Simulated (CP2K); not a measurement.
GaN under changes of volume

One of the cells (11.444 Å³/atom); the others are scaled copies at fixed shape and fractional positions:

```xyz
2
Lattice="3.1869 0.0000 0.0000 1.5935 2.7600 0.0000 1.5935 0.9200 2.6021" Properties=species:S:1:pos:R:3 pbc="T T T"
Ga    0.0000    0.0000    0.0000
N     1.5935    0.9200    0.6505
```

The cell is a database's computed one.

| Property | Result |
| --- | --- |
| Program | CP2K 2026.2 |
| Functional | PBEsol |
| Potentials or basis | POTENTIAL_UZH Ga GTH-PBE-q13, N GTH-PBE-q5; TZVP-MOLOPT-PBE-GTH basis |
| Density cutoff | 6123 eV |
| k mesh | 10 × 10 × 10 |
| Occupations | fermi-dirac, width 0.0259 eV |
| Spin | no spin polarisation |

```csv
volume (Å³/atom),energy over the lowest point (meV/atom),pressure (GPa),gap on the mesh (eV)
10.757,?,?,?
10.986,16.69,10.3,1.84
11.215,5.29,5.8,1.71
11.444,0.00,1.7,1.59
11.673,0.21,-1.9,1.46
11.902,5.35,-5.2,1.34
12.131,14.90,-8.1,1.22
```

**Question.** What does the run at 10.757 Å³/atom give?

**Answer.** Energy over the lowest point 38.34 meV/atom; pressure 15.4 GPa; gap on the mesh 1.98 eV.

Worked out: A Birch-Murnaghan fit of order 3 (a polynomial in V^(-2/3)) to the other rows has its minimum at 11.55 Å³/atom with B0 = V·E''(V) = 184 GPa and B' = 4.5. It gives 34.93 meV/atom at 10.757 Å³/atom, against the run's 38.34, and -dE/dV = 15.3 GPa, against 15.4. A straight line through the other rows of the gap, of slope -6.25 eV per unit of ln V (its deformation potential), extrapolates to 1.97 eV, against the run's 1.98.

Energies are extrapolated to zero smearing.

Caveats: the potentials were made for another functional, which shifts forces and pressure; the basis of atomic orbitals isn't converged, which shifts pressures, moduli and gaps; the run breaks the cell's symmetry a little (some runs).

Spin-orbit coupling on Ga is left out.

Timing: 7 timed runs behind this (PBEsol single point; inputs of 2 atoms) needed 54 to 85 s of wall time each (median 59 s), on one thread of Arm Neoverse V2. Launch command: `OMP_NUM_THREADS=1 cp2k.psmp -i gan_eos.inp -o gan_eos.out`. The hosts were shared with other jobs, which can slow a run.
